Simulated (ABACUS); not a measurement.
# HgS (Fm-3m) in ABACUS: notebook

Aim: see how the results for HgS move with the level of theory and the settings. Levels: LDA, PBEsol. Tasks: single point.

All numbers are computed with ABACUS 3.10.1; they aren't measurements. Logs are shortened: lines on timing, memory, paths and dates and some standing lists are left out, and cuts for length are marked.

### Step 1. The structure

The structure is cubic, space group Fm-3m (No. 225). Conventional cell: a = 5.582 Å, b = 5.582 Å, c = 5.582 Å, α = 90.00°, β = 90.00°, γ = 90.00°. Hg (site symmetry m-3m) is surrounded by 6 S at 2.79 Å. Around S (site symmetry m-3m) lie 6 Hg at 2.79 Å.

Measurements of this composition are mostly on another form, of space group No. 152.

### Step 2. Single point, LDA

Contents of run_abacus.py:

```python
"""ABACUS run from a structure file: ASE reads it, the script writes STRU, KPT and INPUT."""
import re
import subprocess
from ase.io import read
from ase.units import Bohr

atoms = read("POSCAR")
atoms = atoms[(-atoms.numbers).argsort(kind="stable")]  # ABACUS lists atoms element by element
pseudo = {'Hg': 'Hg_ONCV_PBE-1.2.upf', 'S': 'S_ONCV_PBE-1.2.upf'}
orbital = {}
magmoms = None
kmesh = [6, 6, 6]
params = {
    'suffix': 'HgS',
    'calculation': 'scf',
    'basis_type': 'pw',
    'pseudo_dir': './',
    'symmetry': 1,
    'dft_functional': 'pz',
    'ecutwfc': 66,
    'pseudo_rcut': 7,
    'nspin': 1,
    'nbands': 23,
    'ks_solver': 'dav',
    'smearing_method': 'fd',
    'smearing_sigma': 0.00367493,
    'scf_thr': 1e-08,
    'scf_nmax': 100,
    'mixing_type': 'broyden',
    'mixing_beta': 0.7,
    'cal_force': 1,
    'cal_stress': 1,
    'out_chg': 1,
    'kpar': 4,
}

symbols = atoms.get_chemical_symbols()
elements = list(dict.fromkeys(symbols))
lines = ["ATOMIC_SPECIES"] + [f"{e} {atoms.get_masses()[symbols.index(e)]:.4f} {pseudo[e]}" for e in elements]
if orbital:
    lines += ["", "NUMERICAL_ORBITAL"] + [orbital[e] for e in elements]
lines += ["", "LATTICE_CONSTANT", f"{1 / Bohr:.10f}", "", "LATTICE_VECTORS"]
lines += [" ".join(f"{x:.10f}" for x in v) for v in atoms.cell]
lines += ["", "ATOMIC_POSITIONS", "Direct"]
for e in elements:
    lines += ["", e, "0.0", str(symbols.count(e))]
    for i, p in enumerate(atoms.get_scaled_positions(wrap=False)):
        if symbols[i] == e:
            mag = "" if magmoms is None else " mag " + " ".join(str(x) for x in (magmoms[i] if isinstance(magmoms[i], list) else [magmoms[i]]))
            lines.append(" ".join(f"{x:.10f}" for x in p) + " 1 1 1" + mag)
open("STRU", "w").write("\n".join(lines) + "\n")
open("KPT", "w").write("K_POINTS\n0\nGamma\n%d %d %d 0 0 0\n" % tuple(kmesh))
open("INPUT", "w").write("INPUT_PARAMETERS\n" + "".join(f"{k:<20s}{v}\n" for k, v in params.items()))

done = subprocess.run(['mpirun', '-np', '4', 'abacus'])
if done.returncode:
    raise SystemExit(done.returncode)
log = open("OUT.HgS/running_scf.log").read()
print("final energy (eV):", re.findall(r"FINAL_ETOT_IS (\S+)", log))
```

Contents of POSCAR:

```
HgS
1.0
    0.0000000000      2.7907650000      2.7907650000
    2.7907650000      0.0000000000      2.7907650000
    2.7907650000      2.7907650000      0.0000000000
Hg S
1 1
Direct
    0.0000000000      0.0000000000      0.0000000000
    0.5000000000      0.5000000000      0.5000000000
```

Potentials or basis: SG15 ONCV 1.2 PBE, plane waves.

Command:

```bash
> OMP_NUM_THREADS=1 python run_abacus.py > log
```

running log:

```text
ABACUS v3.10.1

               Atomic-orbital Based Ab-initio Computation at UStc

 ------------------------------------------------------------------------------------

 READING GENERAL INFORMATION
                           global_out_dir = OUT.HgS/
                           global_in_card = INPUT
                               pseudo_dir = ./
                              orbital_dir =
                                    DSIZE = 4
                                    GSIZE = 1

 READING UNITCELL INFORMATION
                                    ntype = 2
                  lattice constant (Bohr) = 1.88973
              lattice constant (Angstrom) = 1

 READING ATOM TYPE 1
                               atom label = Hg
                      L=0, number of zeta = 1
                      L=1, number of zeta = 1
                      L=2, number of zeta = 1
             number of atom for this type = 1

 READING ATOM TYPE 2
                               atom label = S
                      L=0, number of zeta = 1
                      L=1, number of zeta = 1
                      L=2, number of zeta = 1
             number of atom for this type = 1

                        TOTAL ATOM NUMBER = 2
DIRECT COORDINATES
    atom                   x                   y                   z     mag                  vx                  vy                  vz
taud_Hg1            0.0000000000        0.0000000000        0.0000000000  0.0000        0.0000000000        0.0000000000        0.0000000000
taud_S1            0.5000000000        0.5000000000        0.5000000000  0.0000        0.0000000000        0.0000000000        0.0000000000

                          Volume (Bohr^3) = 293.357
                             Volume (A^3) = 43.471

 Lattice vectors: (Cartesian coordinate: in unit of a_0)
                   +0            +2.79076            +2.79076
             +2.79076                  +0            +2.79076
             +2.79076            +2.79076                  +0
 Reciprocal vectors: (Cartesian coordinate: in unit of 2 pi/a_0)
            -0.179162           +0.179162           +0.179162
            +0.179162           -0.179162           +0.179162
            +0.179162           +0.179162           -0.179162
 The esolver type has been set to : ksdft_pw

                PAO radial cut off (Bohr) = 7

 Read in pseudopotential file is Hg_ONCV_PBE-1.2.upf
                     pseudopotential type = NC
          exchange-correlation functional = PBE
                 nonlocal core correction = 0
                        valence electrons = 20
                                     lmax = 3
                           number of zeta = 0
                     number of projectors = 8
                           L of projector = 0
                           L of projector = 0
                           L of projector = 1
                           L of projector = 1
                           L of projector = 2
                           L of projector = 2
                           L of projector = 3
                           L of projector = 3
 XC functional updated to : pz
          exchange-correlation functional = PZ
                PAO radial cut off (Bohr) = 7

 Read in pseudopotential file is S_ONCV_PBE-1.2.upf
                     pseudopotential type = NC
          exchange-correlation functional = PBE
                 nonlocal core correction = 0
                        valence electrons = 6
                                     lmax = 1
                           number of zeta = 0
                     number of projectors = 4
                           L of projector = 0
                           L of projector = 0
                           L of projector = 1
                           L of projector = 1
 XC functional updated to : pz
          exchange-correlation functional = PZ
     initial pseudo atomic orbital number = 0

 SETUP THE ELECTRONS NUMBER
            electron number of element Hg = 20
      total electron number of element Hg = 20
             electron number of element S = 6
       total electron number of element S = 6
            AUTOSET number of electrons:  = 26
                           occupied bands = 13
                                   NBANDS = 23
                                   NLOCAL = 18

%%%%%%%%%%%%%%%%%%%%%%%%%%%%%%%%%%%%%%%%%%%%%%%%%%%%%%%%%%%%%%%%%%%%%%%%%%%%%%%%%%%%%%%%%%%%%%%%%%%%%%%%%%
 Warning: the number of valence electrons in pseudopotential > 12 for Hg: [Xe] 4f14 5d10 6s2
 Pseudopotentials with additional electrons can yield (more) accurate outcomes, but may be less efficient.
 If you're confident that your chosen pseudopotential is appropriate, you can safely ignore this warning.
%%%%%%%%%%%%%%%%%%%%%%%%%%%%%%%%%%%%%%%%%%%%%%%%%%%%%%%%%%%%%%%%%%%%%%%%%%%%%%%%%%%%%%%%%%%%%%%%%%%%%%%%%%

 SETUP THE PLANE WAVE BASIS
 energy cutoff for charge/potential (unit:Ry) = 264
            fft grid for charge/potential = [ 40, 40, 40 ]
                        fft grid division = [ 1, 1, 1 ]
        big fft grid for charge/potential = [ 40, 40, 40 ]
                                     nbxx = 64000
                                     nrxx = 64000

[... 39 lines left out ...]
                                    IBRAV = 3
                                  BRAVAIS = FACE CENTERED CUBIC
                       LATTICE CONSTANT A = 5.58153
Original cell was already a primitive cell.
                        ROTATION MATRICES = 48
              PURE POINT GROUP OPERATIONS = 48
                   SPACE GROUP OPERATIONS = 48
                              POINT GROUP = O_h
               POINT GROUP IN SPACE GROUP = O_h

 SETUP K-POINTS
                                    nspin = 1
                   Input type of k points = Monkhorst-Pack(Gamma)
                                   nkstot = 216
                       right hand lattice = 1
(for reciprocal lattice: )
                             BRAVAIS TYPE = 2
                     BRAVAIS LATTICE NAME = 02. Cubic I (body-centered)
                                    ibrav = 2
                       right hand lattice = 1
(for k-lattice: )
                             BRAVAIS TYPE = 2
                     BRAVAIS LATTICE NAME = 02. Cubic I (body-centered)
                                    ibrav = 2
                       right hand lattice = 1
                        ROTATION MATRICES = 48
                               nkstot_ibz = 16
K-POINTS REDUCTION ACCORDING TO SYMMETRY
     IBZ    DIRECT_X    DIRECT_Y    DIRECT_Z  WEIGHT  ibz2bz
       1  0.00000000  0.00000000  0.00000000  0.0046       0
       2  0.16666667  0.16666667  0.16666667  0.0370       1
       3  0.33333333  0.33333333  0.33333333  0.0370       2
       4  0.50000000  0.50000000  0.50000000  0.0185       3
       5  0.16666667  0.16666667  0.00000000  0.0278       7
       6  0.33333333  0.33333333  0.16666667  0.1111       8
[... 8 lines left out ...]
      15  0.50000000  0.33333333 -0.33333333  0.1111      52
      16  0.50000000  0.33333333 -0.16666667  0.0556      58

                               nkstot now = 16
[... K-POINTS DIRECT COORDINATES: 16 rows ...]

           k-point number in this process = 4
       minimum distributed K point number = 4
[... stars of the k points ...]

[... K-POINTS CARTESIAN COORDINATES: 4 rows ...]

[... K-POINTS DIRECT COORDINATES: 4 rows ...]

 SETUP PLANE WAVES FOR WAVE FUNCTIONS
     energy cutoff for wavefunc (unit:Ry) = 66
              fft grid for wave functions = [ 40, 40, 40 ]
                    number of plane waves = 3143
                         number of sticks = 283

 PARALLEL PW FOR WAVE FUNCTIONS
     PROC   COLUMNS(POT)             PW
        1            283           3143
 --------------- sum -------------------
        1            283           3143

 SETUP NONLOCAL PSEUDOPOTENTIALS IN PLANE WAVE BASIS
 Hg non-local projectors:
 projector 1 L=0
 projector 2 L=0
 projector 3 L=1
 projector 4 L=1
 projector 5 L=2
 projector 6 L=2
 projector 7 L=3
 projector 8 L=3
 S non-local projectors:
 projector 1 L=0
 projector 2 L=0
 projector 3 L=1
 projector 4 L=1
      TOTAL NUMBER OF NONLOCAL PROJECTORS = 40

 Init Non-Local PseudoPotential table :
 Init Non-Local-Pseudopotential done.

                                     npwx = 2685

 -------------------------------------------
 SELF-CONSISTENT
 -------------------------------------------
                                 init_chg = atomic

 PW ALGORITHM --------------- ION=   1  ELEC=   1--------------------------------
 Notice: Threshold on eigenvalues was too large.
 hsover_error=0.26 > DRHO=0.119196
 Origin diag ethr = 0.01
 New diag ethr = 0.000458448

 Density error is 0.116592047971
                          Error Threshold = 0.000458447931097
----------------------------------------------------------
     Energy           Rydberg                 eV
----------------------------------------------------------
 E_KohnSham     -330.3353163409      -4494.4425528692
 E_Harris       -335.1550525514      -4560.0184281890
 E_Fermi        0.7456055737         10.1444842624
----------------------------------------------------------
[... 75 lines left out ...]
 Density error is 4.98156885461e-10
                          Error Threshold = 2.53090494926e-10
----------------------------------------------------------
     Energy           Rydberg                 eV
----------------------------------------------------------
 E_KohnSham     -330.3828788695      -4495.0896742686
 E_KS(sigma->0) -330.3821938714      -4495.0803543919
 E_Harris       -330.3830204236      -4495.0916002114
 E_band         -32.5330228221       -442.6344835448
 E_one_elec     -177.9239623166      -2420.7796982431
 E_Hartree      93.3605021459        1270.2347973258
 E_xc           -31.4997513625       -428.5761041137
 E_Ewald        -214.3182973401      -2915.9500294842
 E_entropy(-TS) -0.0013699961        -0.0186397534
 E_descf        0.0000000000         0.0000000000
 E_exx          0.0000000000         0.0000000000
 E_Fermi        0.7418411948         10.0932672603
----------------------------------------------------------

 charge density convergence is achieved
 final etot is -4495.0896743 eV
 EFERMI = 10.09326726 eV

 STATE ENERGY(eV) AND OCCUPATIONS    NSPIN == 1
 1/4 kpoint (Cartesian) = 0.0000 0.0000 0.0000 (2685 pws)
       1       -104.274     0.00925926
       2       -52.4424     0.00925926
       3       -52.4424     0.00925926
       4       -52.4424     0.00925926
       5       -3.11776     0.00925926
       6        3.96450     0.00925926
[... 90 lines left out ...]
      22        26.9774        0.00000
      23        26.9774        0.00000

------------------------------------------------------------------------------------------
 TOTAL-FORCE (eV/Angstrom)
------------------------------------------------------------------------------------------
                       Hg1         0.0000000000         0.0000000000         0.0000000000
                        S1         0.0000000000         0.0000000000         0.0000000000
------------------------------------------------------------------------------------------

----------------------------------------------------------------
 TOTAL-STRESS (KBAR)
----------------------------------------------------------------
       -67.2487600031         0.0000000000        -0.0000000000
        -0.0000000000       -67.2487600031         0.0000000000
        -0.0000000000         0.0000000000       -67.2487600031
----------------------------------------------------------------
 TOTAL-PRESSURE: -67.248760 KBAR

 --------------------------------------------
 !FINAL_ETOT_IS -4495.0896742685918070 eV
 --------------------------------------------
```

Run time: 6.1 s. Hardware: 4 MPI ranks of Intel Xeon Platinum 8488C (Sapphire Rapids), shared host; peak memory 0.36 GiB.

Results:

```yaml
Free_energy: -4495.0897 eV
Pressure: -6.7 GPa
Band_gap_on_the_k_mesh: none (metal or under the smearing width)
```

Caveat: the potentials were made for another functional, which shifts forces and pressure.

(Continued in part 2 of 2.)
